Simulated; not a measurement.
Wanted: the native input for a run.

```yaml
Task: band structure
Functional: revPBE
Potentials_or_basis: built-in PAW
Cutoff: "420 eV (not typed: the program's choice for these potentials)"
k_mesh: 11 × 11 × 11
Occupations: fermi-dirac, width 0.05 eV
Spin: collinear spin, ferromagnetic start
Starting_moments: "[1.0, 0.0, 0.0] μB"
Path: "[[\"G\", \"L\", \"B1\"], [\"B\", \"Z\", \"G\", \"X\"], [\"Q\", \"F\", \"P1\", \"Z\"], [\"L\", \"P\"]]"
Points_for_each_segment_of_the_path: 14
```

NiO2:

```
Ni O
1.0
     1.40213    0.80952    6.97429
    -1.40213    0.80952    6.97429
     0.00000   -1.61904    6.97429
Ni O
1 2
Direct
  0.00000 0.00000 0.00000
  0.37879 0.37879 0.37879
  0.62121 0.62121 0.62121
```

The cell comes from a database or a generator and needn't be the stable form of this composition.

One way to write it, as run:

input.yaml

```yaml
crystal:
  lattice:
    - [1.4021288975, 0.8095194964, 6.9742947559]
    - [-1.4021288975, 0.8095194964, 6.9742947559]
    - [0.0, -1.6190389928, 6.9742947559]
  atoms:
    - { symbol: Ni, position: [0.0, 0.0, 0.0], spin: 1.0 }
    - { symbol: O, position: [0.378789, 0.378789, 0.378789] }
    - { symbol: O, position: [0.621211, 0.621211, 0.621211] }
hamiltonian:
  xc: revpbe
  pseudopotentials: { kind: paw }
magnetization:
  spin_polarized: true
kpoints:
  mp_grid: { grid: [11, 11, 11] }
  band_path:
    path:
      - [[0.0, 0.0, 0.0], [0.5, 0.0, 0.0], [0.5, 0.175648454, -0.175648454]]
      - [[0.824351546, 0.5, 0.175648454], [0.5, 0.5, 0.5], [0.0, 0.0, 0.0], [0.337824227, 0.0, -0.337824227]]
      - [[0.662175773, 0.337824227, 0.0], [0.5, 0.5, 0.0], [0.662175773, 0.662175773, 0.175648454], [0.5, 0.5, 0.5]]
      - [[0.5, 0.0, 0.0], [0.824351546, 0.337824227, 0.337824227]]
    npoints: 14
scf:
  occupations: { method: fermi_dirac, width: 0.05 }
  n_extra_bands: 7
output:
  forces: true
  stress: true
  eigenvalues: true
  fatbands: true
```

Potentials or basis: built-in PAW.

The run is started by

```bash
$ dft run input.yaml --threads 2 --pin off --max-ram 5632MiB --backend cpu --events-out ev --progress --plain --runs-dir out
```

It gave:

| Quantity | Value |
| --- | --- |
| Pressure | 3.1 GPa |
| Largest force | 0.208 eV/Å |
| Band gap on the k mesh | 1.34 eV, indirect (least direct gap 1.60 eV) |
| Band gap along the path | 1.34 eV, indirect (least direct gap 1.54 eV) |
| Net moment | 0.00 μB per cell |
| Absolute moment | 0.00 μB per cell |

Caveat: the pressure holds a Pulay correction of +0.5 GPa for the finite cutoff; the PAW data sets come from PBE, with cores solved anew for the run's functional, which leaves a small shift of forces and pressure; the starting moments weren't kept.

Wall time 36 s on 2 threads of Intel(R) Xeon(R) Processor @ 2.50GHz (Skylake/Cascade Lake) (shared host), peak memory 0.52 GiB.
